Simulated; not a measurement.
# Ti4AlN3: a single-point run

The task is a single point on Ti4AlN3 that gives the gradients at the nuclei.

Computed with an electronic-structure code (DFT, PBE, plane-wave PAW, default files, scalar-relativistic, frozen cores, unless a step's input says otherwise).

### Step 1. The starting structure

The structure is hexagonal, space group P6_3/mmc (No. 194). The conventional cell has a = 2.991 Å, b = 2.991 Å, c = 23.396 Å, α = 90.00°, β = 90.00°, γ = 120.00°. Ti (site symmetry 3m) has 3 N at 2.08 Å as nearest neighbours. Ti (site symmetry 3m) has 6 N at 2.10 to 2.14 Å as nearest neighbours. Al (site symmetry -6m2) is surrounded by 6 Ti at 2.82 Å and 6 Al at 2.99 Å. Around N (site symmetry -3m) lie 6 Ti at 2.14 Å. N (site symmetry 3m) has 6 Ti at 2.08 to 2.10 Å as nearest neighbours.

As a file:

```cif
data_structure
_symmetry_space_group_name_H-M 'P6_3/mmc'
_symmetry_Int_Tables_number 194
_cell_length_a 2.9910
_cell_length_b 2.9910
_cell_length_c 23.3960
_cell_angle_alpha 90.000
_cell_angle_beta 90.000
_cell_angle_gamma 120.000
_cell_volume 181.26
loop_
_atom_site_label
_atom_site_type_symbol
_atom_site_symmetry_multiplicity
_atom_site_Wyckoff_symbol
_atom_site_fract_x
_atom_site_fract_y
_atom_site_fract_z
_atom_site_occupancy
Ti1 Ti 4 e 0.00000 0.00000 0.15470 1
Ti2 Ti 4 f 0.33333 0.66667 0.05420 1
Al1 Al 2 c 0.33333 0.66667 0.25000 1
N1 N 2 a 0.00000 0.00000 0.00000 1
N2 N 4 f 0.66667 0.33333 0.10496 1
```

### Step 2. The calculation

The input, input.yaml:

```yaml
crystal:
  lattice:
    - [2.9909991415, 0.0, 0.0]
    - [-1.4954995707, 2.5902812392, 0.0]
    - [0.0, 0.0, 23.396]
  atoms:
    - { symbol: Ti, position: [0.0, 0.0, 0.1547] }
    - { symbol: Ti, position: [0.0, 0.0, 0.6547] }
    - { symbol: Ti, position: [0.0, 0.0, 0.3453] }
    - { symbol: Ti, position: [0.0, 0.0, 0.8453] }
    - { symbol: Ti, position: [0.3333333333, 0.6666666667, 0.0542] }
    - { symbol: Ti, position: [0.6666666667, 0.3333333333, 0.5542] }
    - { symbol: Ti, position: [0.3333333333, 0.6666666667, 0.4458] }
    - { symbol: Ti, position: [0.6666666667, 0.3333333333, 0.9458] }
    - { symbol: Al, position: [0.3333333333, 0.6666666667, 0.25] }
    - { symbol: Al, position: [0.6666666667, 0.3333333333, 0.75] }
    - { symbol: "N", position: [0.0, 0.0, 0.0] }
    - { symbol: "N", position: [0.0, 0.0, 0.5] }
    - { symbol: "N", position: [0.6666666667, 0.3333333333, 0.10496] }
    - { symbol: "N", position: [0.3333333333, 0.6666666667, 0.60496] }
    - { symbol: "N", position: [0.6666666667, 0.3333333333, 0.39504] }
    - { symbol: "N", position: [0.3333333333, 0.6666666667, 0.89504] }
kpoints:
  mp_grid: { grid: [14, 14, 2] }
scf:
  occupations: { method: fixed }
  max_iter: 75
hamiltonian:
  xc: pbe
  pseudopotentials: { kind: paw, frozen_core: stored }
output:
  forces: true
  stress: true
  populations: true
  efg: { quadrupole_moments_barn: { Ti: 0.247, Al: 0.1466, "N": 0.02044 } }
```

The run is started by

```sh
$ dft run input.yaml --threads 4 --pin off --max-ram 8192MiB --backend cpu --events-out ev --progress --plain --runs-dir out
```

What happens when this is run?

This run ends as converged, with warnings (band overlap at count, metallic iterate). Convergence says nothing about whether the input makes sense.

The suspect setting: scf.occupations.method is fixed; scf.occupations.width is missing. The risk: fixed occupations where they can't hold. The run converged, but that does not make its result sound.

Run again and compare: set scf.occupations.method to fermi_dirac and scf.occupations.width to 0.02.

Time and hardware: of two timed runs behind this (inputs of 16 atoms), the shorter took 4 s of wall time and the longer 4.6 s, on 4 threads of AMD EPYC 9R45 (Zen 5). The hosts were shared, so the times are rough. The program was a development build.
